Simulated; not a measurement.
# Bands of TiRu

```
Ti Ru
1.0
     3.06700    0.00000    0.00000
     0.00000    3.06700    0.00000
     0.00000    0.00000    3.06700
Ti Ru
1 1
Direct
  0.50000 0.50000 0.50000
  0.00000 0.00000 0.00000
```

Atom numbers follow the list: Ti1, Ru2.

Conventional cell: a = 3.067 Å, b = 3.067 Å, c = 3.067 Å, α = 90.00°, β = 90.00°, γ = 90.00°. Ti (atom 1) is surrounded by 8 Ru at 2.66 Å. Ru (atom 2) is surrounded by 8 Ti at 2.66 Å.

The cell is COD entry 1527977, as deposited and not checked against the literature; nothing was relaxed.

Level of theory: DFT, r2SCAN, all-electron LAPW, scalar-relativistic.

The runs use a Γ-centred 12×12×12 k mesh, Fermi–Dirac smearing of 0.05 eV, basis error target 0.5 meV/atom, no spin polarisation.

Points in fractions of the reciprocal vectors of this cell: Γ (0, 0, 0), X (0, 0.5, 0), M (0.5, 0.5, 0), R (0.5, 0.5, 0.5). The path runs Γ–X–M–Γ–R–X–R–M. Energies are in eV from the Fermi level; (×n) counts levels within 4 meV of each other, which need not be degenerate by symmetry.

Metal or insulator at this level of theory?

No gap opens: metallic or semimetallic.

Tabulate bands 18 to 25, counted from the lowest band of the run, along the path.


| k (1/Å) | point | band 18 | band 19 | band 20 | band 21 | band 22 | band 23 | band 24 | band 25 |
| --- | --- | --- | --- | --- | --- | --- | --- | --- | --- |
| 0.00 | Γ | -5.14 | -5.14 | -1.61 | -1.61 | -1.61 | 1.70 | 1.70 | 3.34 |
| 0.20 |  | -5.04 | -4.99 | -1.65 | -1.65 | -1.54 | 1.50 | 1.77 | 2.97 |
| 0.41 |  | -4.73 | -4.56 | -1.74 | -1.74 | -1.35 | 0.96 | 1.94 | 2.20 |
| 0.61 |  | -4.27 | -4.00 | -1.84 | -1.84 | -1.07 | 0.21 | 1.43 | 1.43 |
| 0.82 |  | -3.76 | -3.52 | -1.91 | -1.91 | -0.80 | -0.53 | 0.90 | 0.90 |
| 1.02 | X | -3.50 | -3.33 | -1.93 | -1.93 | -0.88 | -0.67 | 0.70 | 0.70 |
| 1.23 |  | -3.60 | -3.43 | -2.10 | -1.89 | -1.23 | -0.37 | 0.72 | 1.30 |
| 1.43 |  | -4.20 | -2.93 | -2.49 | -2.04 | -1.38 | 0.49 | 0.78 | 2.23 |
| 1.64 |  | -4.74 | -2.89 | -2.70 | -1.87 | -0.47 | 0.88 | 1.29 | 2.43 |
| 1.84 |  | -4.92 | -3.17 | -3.13 | -0.50 | 0.59 | 0.96 | 1.83 | 2.02 |
| 2.05 | M | -4.99 | -3.27 | -3.27 | 0.62 | 1.06 | 1.19 | 1.19 | 2.02 |
| 2.34 |  | -4.83 | -3.13 | -2.93 | -0.96 | -0.20 | 1.18 | 1.73 | 1.87 |
| 2.63 |  | -4.32 | -2.75 | -2.67 | -2.01 | -1.80 | 0.81 | 1.36 | 1.85 |
| 2.92 |  | -4.41 | -4.00 | -2.24 | -2.02 | -1.19 | 1.19 | 1.38 | 1.45 |
| 3.21 |  | -4.92 | -4.85 | -1.79 | -1.71 | -1.39 | 1.48 | 1.71 | 2.49 |
| 3.50 | Γ | -5.14 | -5.14 | -1.61 | -1.61 | -1.61 | 1.70 | 1.70 | 3.34 |
| 3.85 |  | -4.76 | -4.76 | -1.85 | -1.85 | -1.28 | 1.57 | 1.57 | 1.90 |
| 4.21 |  | -3.78 | -3.78 | -2.51 | -2.51 | -1.99 | 1.58 | 1.58 | 1.72 |
| 4.56 |  | -3.30 | -3.30 | -2.94 | -2.58 | -2.58 | 1.50 | 1.50 | 2.32 |
| 4.92 |  | -3.66 | -3.66 | -1.84 | -1.81 | -1.81 | 0.99 | 0.99 | 2.88 |
| 5.27 | R | -3.75 | -3.75 | -1.51 | -1.51 | -1.51 | 0.71 | 0.71 | 3.12 |
| 5.56 |  | -3.71 | -3.67 | -1.91 | -1.88 | -1.26 | 0.81 | 0.96 | 2.89 |
| 5.85 |  | -3.53 | -3.46 | -2.64 | -2.59 | -0.97 | 1.04 | 1.20 | 2.20 |
| 6.14 |  | -3.83 | -3.15 | -3.12 | -2.52 | -1.12 | 1.10 | 1.14 | 1.31 |
| 6.43 |  | -3.71 | -3.41 | -2.51 | -1.58 | -1.56 | -0.07 | 0.84 | 1.34 |
| 6.72 | X | -3.50 | -3.33 | -1.93 | -1.93 | -0.88 | -0.67 | 0.70 | 0.70 |
| 8.17 | R | -3.75 | -3.75 | -1.51 | -1.51 | -1.51 | 0.71 | 0.71 | 3.12 |
| 8.37 |  | -3.71 | -3.71 | -2.04 | -1.35 | -1.35 | 0.70 | 0.88 | 2.98 |
| 8.58 |  | -3.60 | -3.60 | -3.08 | -0.88 | -0.88 | 0.68 | 1.06 | 2.66 |
| 8.78 |  | -4.07 | -3.46 | -3.46 | -0.15 | -0.15 | 0.65 | 1.10 | 2.32 |
| 8.99 |  | -4.75 | -3.32 | -3.32 | 0.63 | 0.69 | 0.69 | 1.08 | 2.10 |
| 9.19 | M | -4.99 | -3.27 | -3.27 | 0.62 | 1.06 | 1.19 | 1.19 | 2.02 |

The run behind this (2 atoms in its input) took 40 s of wall time on one thread of Arm Neoverse V1, with a peak memory of 0.56 GiB. Launch command: `dft run input.yaml --threads 1 --pin off --max-ram 2048MiB --backend cpu --events-out ev --progress --plain --runs-dir out`. The host was shared, so the time is rough. The program was a development build.
